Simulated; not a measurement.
The following input was run with an electronic-structure code.

```yaml
crystal:
  lattice:
    - [4.0754170255, 0.0, 0.0]
    - [0.0, 4.0754170255, 0.0]
    - [0.0, 0.0, 4.0754170255]
  atoms:
    - { symbol: Zr, position: [0.0, 0.0, 0.0] }
    - { symbol: Pt, position: [0.0, 0.5, 0.5] }
    - { symbol: Pt, position: [0.5, 0.0, 0.5] }
    - { symbol: Pt, position: [0.5, 0.5, 0.0] }
basis:
  ecutwfc: 420
kpoints:
  mp_grid: { grid: [10, 10, 10] }
hamiltonian:
  xc: pbesol
scf:
  occupations: { method: gaussian, width: 0.1 }
output:
  forces: true
  stress: true
  eigenvalues: true
```

Launched with
```bash
dft run input.yaml --threads 1 --pin off --max-ram 2560MiB --backend cpu --events-out ev --progress --plain --runs-dir out
```

The calculation used DFT PBEsol, scalar-relativistic, plane waves, PAW.

Abridged output (iterations and final results):

```
SCF iter   1: F=—  HF=-41284.162481 eV  |F-HF|=—  |Δ(HF+E_count)|=         —  Δρ=6.13e-3  dr2=1.22e-2  ethr=1.77e-3  ⟨swp⟩=5.3  Hψ=7289  notcnv=0
SCF iter   2: F=—  HF=-41284.162311 eV  |F-HF|=—  |Δ(HF+E_count)|=   1.70e-4  Δρ=3.21e-3  dr2=3.16e-3  ethr=1.84e-5  ⟨swp⟩=2.0  Hψ=3403  notcnv=0
SCF iter   3: F=—  HF=-41284.161450 eV  |F-HF|=—  |Δ(HF+E_count)|=   8.61e-4  Δρ=3.90e-4  dr2=9.17e-5  ethr=4.79e-6  ⟨swp⟩=2.1  Hψ=3219  notcnv=0
automatic band count: iteration 3 solves 39 bands in place of 40: the levels show a gap, and the empty bands left out lie too high to hold charge; the band table lists the bands solved (type scf.n_extra_bands for more)
SCF iter   4: F=—  HF=-41284.161434 eV  |F-HF|=—  |Δ(HF+E_count)|=   1.63e-5  Δρ=6.42e-5  dr2=2.31e-6  ethr=1.39e-7  ⟨swp⟩=4.0  Hψ=4189  notcnv=0  defer=51
automatic band count: iteration 4 solves 40 bands in place of 39: the levels no longer show a gap clear of their residuals, so the SCF keeps every band
SCF iter   5: F=-41284.161434 eV  HF=-41284.161434 eV  |F-HF|=1.49e-8  |Δ(HF+E_count)|=   3.56e-7  Δρ=1.17e-5  dr2=6.58e-8  ethr=3.51e-9  ⟨swp⟩=2.3  Hψ=4100  notcnv=0  defer=51
SCF iter   6: F=-41284.161434 eV  HF=-41284.161434 eV  |F-HF|=7.42e-10  |Δ(HF+E_count)|=   8.56e-9  Δρ=2.08e-6  dr2=2.54e-9  ethr=9.98e-11  ⟨swp⟩=6.0  Hψ=8394  notcnv=0
SCF 1 converged in 6 iterations: F = -41284.161434 eV  dr2 = 2.54e-9
SCF converged after 6 iterations
Free energy (F): -41284.161434 eV
Harris-Foulkes:  -41284.161434 eV  (|F-HF|=7.42e-10)
Internal energy: -41284.158664 eV  (E = F + TS)
E sigma→0 (E₀):  -41284.160049 eV
Entropy (-TS):   -0.002770 eV (-0.692 meV/atom)
Fermi energy:    21.012552 eV
--- Per-component energies (eV) ---
  E_band       = -580.102493
  E_kinetic    = 2243.500014
  E_local      = -5535.668229  (includes V_loc(G=0)·N_el)
  E_nonlocal   = 686.307805
  E_hartree    = 2038.990317
  E_xc         = -942.118940
  E_vxc        = -1098.349100  (∫ρ·V_xc dr)
  E_paw        = -30847.927994  (= ΣΔE_a)
  E_vpaw       = -953.872509  (= ΣTr[D̂ρ^β])
  E_aug_tail   = 0.000617  (compensation charges beyond the density's cutoff)
  E_ewald      = -8928.268918
  E_core_change = 1.026664  (= ΣΔE_core)
  E_smearing   = -0.002770  (= −TS)
--- Forces (eV/Å), atoms counted from 1 ---
  atom   1  Zr     0.00000000     0.00000000     0.00000000
  atom   2  Pt     0.00000000     0.00000000     0.00000000
  atom   3  Pt     0.00000000     0.00000000     0.00000000
  atom   4  Pt     0.00000000     0.00000000     0.00000000
--- Stress (GPa, compression-positive) ---
      -12.628064       0.000000       0.000000
        0.000000     -12.628064       0.000000
        0.000000       0.000000     -12.628064
  P = ⅓ Tr σ = -12.6281 GPa (-126.281 kbar)
--- Band table (eV; the first three rows and the last of 56) ---
  k-point 0: bands = ["-78.1597", "-78.1410", "-78.1410", "-32.4301", "-32.4301", "-32.4301", "-32.3331", "-32.3331", "-32.3331", "-32.2005", "-32.2005", "-32.2005", "-29.0344", "-7.0598", "-7.0598", "-7.0598", "11.3190", "14.0166", "14.0166", "14.2910", "14.5670", "14.5670", "14.5670", "17.1908", "17.1908", "17.1908", "18.9302", "18.9302", "19.8334", "20.3533", "20.3533", "20.3533", "22.3735", "22.3735", "22.3735", "22.8667", "22.8667", "24.4089", "24.4089", "24.4089"]
  k-point 1: bands = ["-78.1593", "-78.1414", "-78.1410", "-32.4272", "-32.4272", "-32.4260", "-32.3339", "-32.3339", "-32.3333", "-32.2055", "-32.2025", "-32.2025", "-29.0334", "-7.0676", "-7.0609", "-7.0609", "11.4465", "14.0813", "14.1164", "14.3637", "14.6147", "14.6452", "14.6452", "17.1165", "17.2403", "17.2403", "18.8393", "18.9420", "19.7343", "19.9414", "19.9414", "20.3536", "21.4943", "22.4057", "22.4057", "22.7983", "23.1536", "24.3911", "24.6310", "24.6310"]
  k-point 2: bands = ["-78.1581", "-78.1426", "-78.1410", "-32.4193", "-32.4193", "-32.4146", "-32.3362", "-32.3362", "-32.3338", "-32.2195", "-32.2081", "-32.2081", "-29.0306", "-7.0879", "-7.0636", "-7.0636", "11.8187", "14.2442", "14.4046", "14.5731", "14.7539", "14.8774", "14.8774", "16.9085", "17.3734", "17.3734", "18.5787", "18.9591", "19.1228", "19.1228", "19.4494", "20.1414", "20.3544", "22.1232", "22.1232", "22.6093", "23.0853", "24.3473", "25.3894", "25.3894"]
  k-point 55: bands = ["-78.1472", "-78.1472", "-78.1472", "-32.4425", "-32.4394", "-32.4394", "-32.4394", "-32.2606", "-32.2606", "-32.2606", "-32.1810", "-32.1810", "-29.0287", "-7.0965", "-7.0965", "-7.0965", "13.7642", "13.7642", "13.7642", "14.4947", "16.5873", "16.5873", "16.5873", "17.2315", "17.2315", "17.2315", "17.6150", "17.6150", "19.7656", "19.9316", "19.9316", "19.9316", "20.5171", "20.5171", "20.5171", "22.1356", "22.1356", "22.1356", "23.7119", "23.7119"]
```

The calculation finished and met its thresholds.

The run took 6.2 s on 1 thread of Arm Neoverse V2 (shared host), peak memory 0.4 GiB.

Spin–orbit coupling is left out, which can shift energies with elements as heavy as these.